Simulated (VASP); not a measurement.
Runs of VASP 6.6.1 on Al2O3. It takes space group R-3 (No. 148, trigonal). Conventional cell: a = 4.798 Å, b = 4.798 Å, c = 13.388 Å, α = 90.00°, β = 90.00°, γ = 120.00°. Around Al (site symmetry 3) lie 6 O at 1.83 to 2.00 Å. Around Al (site symmetry -3) lie 6 O at 1.92 Å. Around Al (site symmetry -3) lie 6 O at 1.91 Å. O (site symmetry 1) has 4 Al at 1.83 to 2.00 Å as nearest neighbours. Measurements of this composition are mostly on another form, of space group No. 167.

```tsv
cell	target pressure	gap on the mesh (eV)	pressure (GPa)	largest force (eV/Å)
relaxed to 30 GPa	30 GPa	(a)	30.0	0.01
relaxed to 20 GPa	20 GPa	6.55	20.1	0.01
relaxed	-	5.68	0.0	0.01
relaxed to 10 GPa	10 GPa	6.18	10.0	-
relaxed to 5 GPa	5 GPa	(b)	5.0	-
```

Alike in all rows: task relaxation of cell and atoms; level PBE; potentials or basis VASP PAW PBE potentials, release 64 (Al, O); no spin polarisation; k mesh 5 × 5 × 5; cutoff (eV) 600; smearing fermi-dirac 0.05 eV.

Problem. Estimate the missing entries.

Solution. (a) 6.87; (b) 5.95.

Caveats: the cell is relaxed towards a set pressure, so the enthalpy falls and the energy may rise (some runs); an odd mesh through Γ misses points on the zone boundary, where band edges often lie (some runs).

Timing: 5 timed runs behind this (PBE cell relaxation; inputs of 10 atoms) needed 3.8 to 6.1 min of wall time each (median 4.2 min), on one MPI rank of Intel Xeon 6975P-C (Granite Rapids). Launch command: `mpirun -np 1 vasp_std > vasp.out`. The hosts were shared with other jobs, which can slow a run.
